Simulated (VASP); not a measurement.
# MoSe2 (P6_3/mmc) in VASP: a series of runs

One crystal, MoSe2, is run at these levels: PBE, PBE+D3(BJ); tasks: dielectric tensor, phonons.

Program: VASP 6.6.1. These are calculated values, not measurements. Logs are shortened: lines on timing, memory, paths and dates and some standing lists are left out, and cuts for length are marked.

## (1) The crystal as given

Symmetry: P6_3/mmc, No. 194, hexagonal system. The conventional cell has a = 3.322 Å, b = 3.322 Å, c = 14.870 Å, α = 90.00°, β = 90.00°, γ = 120.00°. Mo (site symmetry -6m2) is surrounded by 6 Se at 2.54 Å. Se (site symmetry 3m) is surrounded by 3 Mo at 2.54 Å.

## (2) Dielectric tensor, PBE

Input file INCAR:

```
PREC = Accurate
ENCUT = 600
EDIFF = 1E-8
ISMEAR = 0
SIGMA = 0.03
LREAL = F
LASPH = T
NELM = 80
ALGO = Normal
ISIF = 2
LWAVE = F
LCHARG = F
GGA = PE
LEPSILON = T
KPAR = 2
```

Input file KPOINTS:

```
regular mesh
0
Gamma
  12 12 3
```

Input file POSCAR:

```
MoSe2                                   
1.0
    3.3219358040      0.0000000000      0.0000000000
   -1.6609679019      2.8768807959     -0.0000000000
    0.0000000000      0.0000000000     14.8701710113
  Mo              Se            
     2     4
Direct
     0.3333333332999970    0.6666666667000030    0.2500000000000000
     0.6666666667000030    0.3333333332999970    0.7500000000000000
     0.3333333332999970    0.6666666667000030    0.6376668180544625
     0.6666666667000030    0.3333333332999970    0.1376668180544695
     0.3333333332999970    0.6666666667000030    0.8623331819455375
     0.6666666667000030    0.3333333332999970    0.3623331819455304
```

Potentials or basis: VASP PAW PBE potentials, release 64 (Mo_sv, Se).

Launch:

```
$ cat potpaw_PBE.64/Mo_sv/POTCAR potpaw_PBE.64/Se/POTCAR > POTCAR
$ mpirun -np 2 vasp_std > vasp.out
```

OUTCAR:

```text
PREC = Accurate
   ENCUT = 600
   EDIFF = 1E-8
   ISMEAR = 0
   LREAL = F
   LASPH = T
   NELM = 80
   ISIF = 2
   GGA = PE
   LEPSILON = T

 ion  position               nearest neighbor table
   1  0.333  0.667  0.250-   4 2.54   6 2.54   4 2.54   6 2.54   4 2.54   6 2.54
   2  0.667  0.333  0.750-   3 2.54   5 2.54   3 2.54   5 2.54   3 2.54   5 2.54
   3  0.333  0.667  0.638-   2 2.54   2 2.54   2 2.54
   4  0.667  0.333  0.138-   1 2.54   1 2.54   1 2.54
   5  0.333  0.667  0.862-   2 2.54   2 2.54   2 2.54
   6  0.667  0.333  0.362-   1 2.54   1 2.54   1 2.54

  LATTYP: Found a hexagonal cell.
 ALAT       =     3.3219358040
 C/A-ratio  =     4.4763571269

  Lattice vectors:

 A1 = (   3.3219358040,   0.0000000000,   0.0000000000)
 A2 = (  -1.6609679019,   2.8768807959,   0.0000000000)
 A3 = (   0.0000000000,   0.0000000000,  14.8701710113)

Analysis of symmetry for initial positions (statically):
=====================================================================
 Subroutine PRICEL returns:
 Original cell was already a primitive cell.

 Routine SETGRP: Setting up the symmetry group for a
 hexagonal supercell.

 Subroutine GETGRP returns: Found 24 space group operations
 (whereof 12 operations were pure point group operations)
 out of a pool of 24 trial point group operations.

The static configuration has the point symmetry D_3d.
 The point group associated with its full space group is D_6h.

Analysis of symmetry for dynamics (positions and initial velocities):
=====================================================================
 Subroutine PRICEL returns:
 Original cell was already a primitive cell.

 Routine SETGRP: Setting up the symmetry group for a
 hexagonal supercell.

 Subroutine GETGRP returns: Found 24 space group operations
 (whereof 12 operations were pure point group operations)
 out of a pool of 24 trial point group operations.

The dynamic configuration has the point symmetry D_3d.
 The point group associated with its full space group is D_6h.

 Subroutine INISYM returns: Found 24 space group operations
 (whereof 12 operations are pure point group operations),
 and found     1 'primitive' translations

----------------------------------------------------------------------------------------

                                     Primitive cell

  volume of cell :     142.1114

  direct lattice vectors                    reciprocal lattice vectors
     3.321935804  0.000000000  0.000000000     0.301029297  0.173799346  0.000000000
    -1.660967902  2.876880796  0.000000000     0.000000000  0.347598691  0.000000000
     0.000000000  0.000000000 14.870171011     0.000000000  0.000000000  0.067248722

  length of vectors
     3.321935804  3.321935804 14.870171011     0.347598691  0.347598691  0.067248722

  position of ions in fractional coordinates (direct lattice)
     0.333333333  0.666666667  0.250000000
     0.666666667  0.333333333  0.750000000
     0.333333333  0.666666667  0.637666818
     0.666666667  0.333333333  0.137666818
     0.333333333  0.666666667  0.862333182
     0.666666667  0.333333333  0.362333182

  ion indices of the primitive-cell ions
   primitive index   ion index
                 1           1
                 2           2
                 3           3
                 4           4
                 5           5
                 6           6

----------------------------------------------------------------------------------------

 KPOINTS: regular mesh

Automatic generation of k-mesh.
 Grid dimensions read from file:
 generate k-points for:   12   12    3

 Generating k-lattice:

  Cartesian coordinates                     Fractional coordinates (reciprocal lattice)
     0.025085775  0.014483279  0.000000000     0.083333333  0.000000000  0.000000000
     0.000000000  0.028966558  0.000000000     0.000000000  0.083333333  0.000000000
[... 102 lines left out ...]

 val. band max:        4.3945356840   @ k =   0.3333   0.3333   0.0000
 cond. band min:       5.7937262881   @ k =   0.1667   0.1667   0.0000
 fundamental gap:      1.3991906041
 Fermi energy:         4.6523591674

 k-point     1 :       0.0000    0.0000    0.0000
  band No.  band energies     occupation
      1     -56.4707      2.00000
      2     -56.4707      2.00000
      3     -30.6128      2.00000
      4     -30.6128      2.00000
      5     -30.4542      2.00000
      6     -30.4542      2.00000
[... 805 lines left out ...]
     30       6.3749      0.00000
     31       7.2640      0.00000

 [... further k-points ...]

  FORCE on cell =-STRESS in cart. coord.  units (eV):
  Direction    XX          YY          ZZ          XY          YZ          ZX
  --------------------------------------------------------------------------------------
  -------------------------------------------------------------------------------------
  Total        0.0031198      0.0031198      0.0060001      0.0000000      0.0000000      0.0000000
  in kB        0.0351729      0.0351729      0.0676456      0.0000000      0.0000000      0.0000000
  external PRESSURE =       0.0459971 kB  Pullay stress =       0.0000000 kB

 VOLUME and BASIS-vectors are now :
 -----------------------------------------------------------------------------
  energy-cutoff  :      600.00
  volume of cell :      142.11
      direct lattice vectors                 reciprocal lattice vectors
     3.321935804  0.000000000  0.000000000     0.301029297  0.173799346  0.000000000
    -1.660967902  2.876880796  0.000000000     0.000000000  0.347598691  0.000000000
     0.000000000  0.000000000 14.870171011     0.000000000  0.000000000  0.067248722

 POSITION                                       TOTAL-FORCE (eV/Angst)
 -----------------------------------------------------------------------------------
     -0.00000      1.91792      3.71754        -0.000000      0.000000      0.000000
      1.66097      0.95896     11.15263         0.000000     -0.000000      0.000000
     -0.00000      1.91792      9.48221        -0.000000      0.000000      0.000592
      1.66097      0.95896      2.04713         0.000000     -0.000000      0.000592
     -0.00000      1.91792     12.82304         0.000000      0.000000     -0.000592
      1.66097      0.95896      5.38796         0.000000     -0.000000     -0.000592
 -----------------------------------------------------------------------------------
    total drift:                               -0.000000      0.000000     -0.000000

  FREE ENERGIE OF THE ION-ELECTRON SYSTEM (eV)
  ---------------------------------------------------
  free  energy   TOTEN  =       -39.9837026343 eV

  energy  without entropy=      -39.9837026343  energy(sigma->0) =      -39.98370263

 HEAD OF MICROSCOPIC STATIC DIELECTRIC TENSOR (INDEPENDENT PARTICLE, excluding Hartree and local field effects)
 ------------------------------------------------------
          15.366576     0.000000     0.000000
           0.000000    15.366576     0.000000
          -0.000000     0.000000     8.543432
 ------------------------------------------------------

 Free energy of the ion-electron system (eV)
  ---------------------------------------------------
  ---------------------------------------------------
  free energy    TOTEN  =        -5.80926058 eV

  energy without entropy =       -5.80926058

------------------------ aborting loop because EDIFF is reached ----------------------------------------

--------------------------------------- Ionic step        2  -------------------------------------------

------------------------ aborting loop because EDIFF is reached ----------------------------------------

--------------------------------------- Ionic step        3  -------------------------------------------

 Free energy of the ion-electron system (eV)
  ---------------------------------------------------
  ---------------------------------------------------
  free energy    TOTEN  =        -1.40755454 eV

  energy without entropy =       -1.40755454

------------------------ aborting loop because EDIFF is reached ----------------------------------------

 PIEZOELECTRIC TENSOR FIELD DIRECTION 3  (e Angst)
 -----------------------------------------------------------------------------
     0.00016 -0.00000  0.00000           (  0.00000  0.00000  0.00000)
    -0.00000  0.00016  0.00000           (  0.00000  0.00000  0.00000)
     0.00000  0.00000 -0.00151           (  0.00000  0.00000  0.00000)

 PIEZOELECTRIC TENSOR FIELD DIRECTION 3  (C/m^2)
 -----------------------------------------------------------------------------
     0.00002 -0.00000  0.00000
    -0.00000  0.00002  0.00000
     0.00000  0.00000 -0.00017

 MACROSCOPIC STATIC DIELECTRIC TENSOR (including local field effects in DFT)
 ------------------------------------------------------
          14.701012     0.000000    -0.000000
           0.000000    14.701012     0.000000
           0.000000     0.000000     4.269071
 ------------------------------------------------------

 PIEZOELECTRIC TENSOR (including local field effects)  for field in x, y, z        (e  Angst)
          XX          YY          ZZ          XY          YZ          ZX
  --------------------------------------------------------------------------------
  x     0.00000     0.00000     0.00000     0.00000     0.00000     0.00000
  y     0.00000     0.00000     0.00000     0.00000     0.00000     0.00000
  z     0.00000     0.00000     0.00000     0.00000     0.00000     0.00000

 PIEZOELECTRIC TENSOR (including local field effects)  for field in x, y, z        (C/m^2)
          XX          YY          ZZ          XY          YZ          ZX
  --------------------------------------------------------------------------------
  x     0.00000     0.00000     0.00000     0.00000     0.00000     0.00000
  y     0.00000     0.00000     0.00000     0.00000     0.00000     0.00000
  z     0.00000     0.00000     0.00000     0.00000     0.00000     0.00000

 BORN EFFECTIVE CHARGES (including local field effects) (in |e|, cummulative output)
 ---------------------------------------------------------------------------------
 ion    1
    1    -1.75246    -0.00000     0.00000
    2    -0.00000    -1.75246     0.00000
    3     0.00000    -0.00000    -0.45850
 ion    2
    1    -1.75246    -0.00000     0.00000
    2    -0.00000    -1.75246     0.00000
    3     0.00000     0.00000    -0.45850
 ion    3
    1     0.87623     0.00000    -0.00000
    2     0.00000     0.87623    -0.00000
    3    -0.00000     0.00000     0.22925
 ion    4
    1     0.87623     0.00000     0.00000
    2     0.00000     0.87623     0.00000
    3     0.00000    -0.00000     0.22925
 ion    5
    1     0.87623     0.00000     0.00000
    2     0.00000     0.87623     0.00000
    3     0.00000    -0.00000     0.22925
 ion    6
    1     0.87623     0.00000    -0.00000
    2     0.00000     0.87623    -0.00000
    3    -0.00000     0.00000     0.22925
```

It took 29 min on 2 MPI ranks of Intel Xeon 6975P-C (Granite Rapids), shared host; peak memory 1.1 GiB.

Results:

| Property | Result |
| --- | --- |
| Band gap on the k mesh | 1.40 eV, indirect (least direct gap 1.42 eV) |
| Electronic dielectric tensor (diagonal) | 14.70, 14.70, 4.27 |
| Born charges (mean of the diagonal) | Mo -1.32; Se +0.66 e |

Levels at points of the mesh, in eV from the valence-band top:
```csv
k point,band 23,band 24,band 25,band 26,band 27,band 28,band 29,band 30
"(0.00, 0.00, 0.00)",-1.17,-1.17,-0.50,0.00,2.79,2.79,2.80,2.80
"(0.50, 0.00, 0.00)",-0.72,-0.72,-0.71,-0.68,1.84,1.84,2.20,2.31
```

Electronic dielectric tensor:
```
14.70  0.00  0.00
 0.00 14.70  0.00
 0.00  0.00  4.27
```

Born effective charge tensors (e):
atom 1, Mo
```
-1.75  0.00  0.00
 0.00 -1.75  0.00
 0.00  0.00 -0.46
```
atom 2, Mo
```
-1.75  0.00  0.00
 0.00 -1.75  0.00
 0.00  0.00 -0.46
```
atom 3, Se
```
0.88 0.00 0.00
0.00 0.88 0.00
0.00 0.00 0.23
```
atom 4, Se
```
0.88 0.00 0.00
0.00 0.88 0.00
0.00 0.00 0.23
```
atom 5, Se
```
0.88 0.00 0.00
0.00 0.88 0.00
0.00 0.00 0.23
```
atom 6, Se
```
0.88 0.00 0.00
0.00 0.88 0.00
0.00 0.00 0.23
```

Caveat: an odd mesh through Γ misses points on the zone boundary, where band edges often lie; this functional lacks dispersion, which binds the layers, so the pressure and a relaxed spacing across them are unreliable.

## (3) Phonons, PBE+D3(BJ)

This run uses another cell than the first one, of 19.74 Å³/atom, 0.834 times its volume.

Input file POSCAR:

```
MoSe2
1.0
    3.2786626318      0.0000000000      0.0000000000
   -1.6393313159      2.8394051295      0.0000000000
    0.0000000000      0.0000000000     12.7250115803
  Mo              Se
     2     4
Direct
     0.3333333332999970    0.6666666667000030    0.2500000000000000
     0.6666666667000030    0.3333333332999970    0.7500000000000000
     0.3333333332999970    0.6666666667000030    0.6183309793989835
     0.6666666667000030    0.3333333332999970    0.1183309793989835
     0.3333333332999970    0.6666666667000030    0.8816690206010165
     0.6666666667000030    0.3333333332999970    0.3816690206010165
```

Input file INCAR.step1:

```
SYSTEM = MoSe2
  PREC = Accurate
  ENCUT = 600
  EDIFF = 1E-8
  ISMEAR = 0
  SIGMA = 0.03
  LREAL = .False.
  LASPH = .True.
  NELM = 80
  ALGO = Normal
  ISIF = 3
  LWAVE = .False.
  LCHARG = .False.
  GGA = PE
  IVDW = 12
  KPAR = 2
  IBRION = 2
  NSW = 40
  EDIFFG = -0.002
```

Input file INCAR.step2:

```
SYSTEM = MoSe2
  PREC = Accurate
  ENCUT = 600
  EDIFF = 1E-8
  ISMEAR = 0
  SIGMA = 0.03
  LREAL = .False.
  LASPH = .True.
  NELM = 80
  ALGO = Normal
  ISIF = 2
  LWAVE = .False.
  LCHARG = .False.
  GGA = PE
  IVDW = 12
  KPAR = 2
  IBRION = 6
  NFREE = 2
  POTIM = 0.015
  NSW = 1
```

Input file KPOINTS:

```
Automatic mesh
0
Gamma
  9 9 2
  0 0 0
```

Potentials or basis: VASP PAW PBE potentials, release 64 (Mo_sv, Se).

Launch:

```
$ cat potpaw_PBE.64/Mo_sv/POTCAR potpaw_PBE.64/Se/POTCAR > POTCAR
$ cp INCAR.step1 INCAR
$ mpirun -np 2 vasp_std > vasp.out
$ cp CONTCAR POSCAR
$ cp INCAR.step2 INCAR
$ mpirun -np 2 vasp_std > vasp.out
```

OUTCAR:

```text
SYSTEM = MoSe2
   PREC = Accurate
   ENCUT = 600
   EDIFF = 1E-8
   ISMEAR = 0
   LREAL = .False.
   LASPH = .True.
   NELM = 80
   ISIF = 2
   GGA = PE
   IVDW = 12
   IBRION = 6
   NFREE = 2
   POTIM = 0.015
   NSW = 1
 IVDW          = 12

 ion  position               nearest neighbor table
   1  0.333  0.667  0.250-   4 2.53   6 2.53   4 2.53   6 2.53   4 2.53   6 2.53
   2  0.667  0.333  0.750-   3 2.53   5 2.53   3 2.53   5 2.53   3 2.53   5 2.53
   3  0.333  0.667  0.618-   2 2.53   2 2.53   2 2.53
   4  0.667  0.333  0.118-   1 2.53   1 2.53   1 2.53
[... 1440 lines left out ...]
  z    -9.49302    -9.49302   -25.60398     0.00000     0.00000    -0.00000

 Eigenvectors and eigenvalues of the dynamical matrix
 ----------------------------------------------------

   1 f  =   10.496788 THz    65.953267 2PiTHz  350.135176 cm-1    43.411210 meV
             X         Y         Z           dx          dy          dz
     -0.000000  1.892710  3.182026    -0.000000    0.000000   -0.554444
      1.639135  0.946355  9.546078    -0.000000    0.000000    0.554444
     -0.000000  1.892710  7.870345    -0.000000   -0.000000   -0.310315
      1.639135  0.946355  1.506293     0.000000   -0.000000    0.310315
     -0.000000  1.892710 11.221811    -0.000000   -0.000000   -0.310315
      1.639135  0.946355  4.857759     0.000000   -0.000000    0.310315
[... 145 lines left out ...]
  18 f/i=    0.000560 THz     0.003516 2PiTHz    0.018664 cm-1     0.002314 meV
             X         Y         Z           dx          dy          dz
     -0.000000  1.892710  3.182026    -0.000000    0.000000    0.434668
      1.639135  0.946355  9.546078    -0.000000    0.000000    0.434668
     -0.000000  1.892710  7.870345    -0.000000    0.000000    0.394375
      1.639135  0.946355  1.506293    -0.000000    0.000000    0.394375
     -0.000000  1.892710 11.221811    -0.000000    0.000000    0.394375
      1.639135  0.946355  4.857759    -0.000000    0.000000    0.394375

 ELASTIC MODULI CONTR FROM IONIC RELAXATION (kBar)
 Direction    XX          YY          ZZ          XY          YZ          ZX
 --------------------------------------------------------------------------------
 XX        -357.4099   -204.7840   -758.1573     -0.0000     -0.0000      0.0000
 YY        -204.7840   -357.4099   -758.1573      0.0000      0.0000     -0.0000
 ZZ        -758.1573   -758.1573  -2044.8553     -0.0000     -0.0000     -0.0000
 XY          -0.0000      0.0000     -0.0000    -76.3129     -0.0000     -0.0000
 YZ           0.0000     -0.0000     -0.0000     -0.0000  -1062.1316     -0.0000
 ZX           0.0000     -0.0000     -0.0000      0.0000     -0.0000  -1062.1300
 --------------------------------------------------------------------------------
```

OUTCAR.step1:

```text
SYSTEM = MoSe2
   PREC = Accurate
   ENCUT = 600
   EDIFF = 1E-8
   ISMEAR = 0
   LREAL = .False.
   LASPH = .True.
   NELM = 80
   ISIF = 3
   GGA = PE
   IVDW = 12
   IBRION = 2
   NSW = 40
   EDIFFG = -0.002
[... 353 lines left out ...]
 fundamental gap:      0.8436407995
 Fermi energy:         6.9792456546

 k-point     1 :       0.0000    0.0000    0.0000
  band No.  band energies     occupation
      1     -54.4805      2.00000
      2     -54.4805      2.00000
      3     -28.6511      2.00000
      4     -28.6511      2.00000
      5     -28.4533      2.00000
      6     -28.4533      2.00000
[... 842 lines left out ...]
  FREE ENERGIE OF THE ION-ELECTRON SYSTEM (eV)
  ---------------------------------------------------
  free  energy   TOTEN  =       -42.6844001187 eV

  energy  without entropy=      -42.6844001187  energy(sigma->0) =      -42.68440012

 reached required accuracy - stopping structural energy minimisation
```

OSZICAR.step1:

```text
N       E                     dE             d eps       ncg     rms          rms(c)
DAV:   1     0.484305343944E+03    0.48431E+03   -0.31255E+04  1664   0.176E+03
[... 37 lines left out ...]
DAV:   1    -0.398106581844E+02    0.22439E-03   -0.53444E-04  1530   0.151E-01    0.271E-02
DAV:   2    -0.398106520411E+02    0.61434E-05   -0.25654E-05  1608   0.299E-02    0.872E-03
DAV:   3    -0.398106506803E+02    0.13608E-05   -0.40768E-06  1678   0.115E-02    0.307E-03
DAV:   4    -0.398106509099E+02   -0.22968E-06   -0.61943E-07  1858   0.409E-03    0.145E-03
DAV:   5    -0.398106509819E+02   -0.71942E-07   -0.77365E-08  1602   0.132E-03    0.799E-04
DAV:   6    -0.398106511231E+02   -0.14118E-06   -0.15330E-08  1019   0.716E-04    0.139E-04
DAV:   7    -0.398106511330E+02   -0.99499E-08   -0.21666E-09   891   0.275E-04
   4 F= -.42684400E+02 E0= -.42684400E+02  d E =-.245483E-05
```

It took 7.5 min on 2 MPI ranks of Intel Xeon 6975P-C (Granite Rapids), shared host; peak memory 0.67 GiB.

What came out:

```yaml
Highest_phonon_frequency_at_Γ_LO-TO_splitting_left_out: 350 cm⁻¹
Dispersion_energy_per_atom: -0.479 eV
```

Phonon frequencies in cm⁻¹ (negative: imaginary):
```
              q point                                                     frequencies
(0.000, 0.000, 0.000)  0 0 0 30 30 52 165 165 167 167 238 244 282 282 282 282 346 350
```

(Part 1 of 2 ends here.)
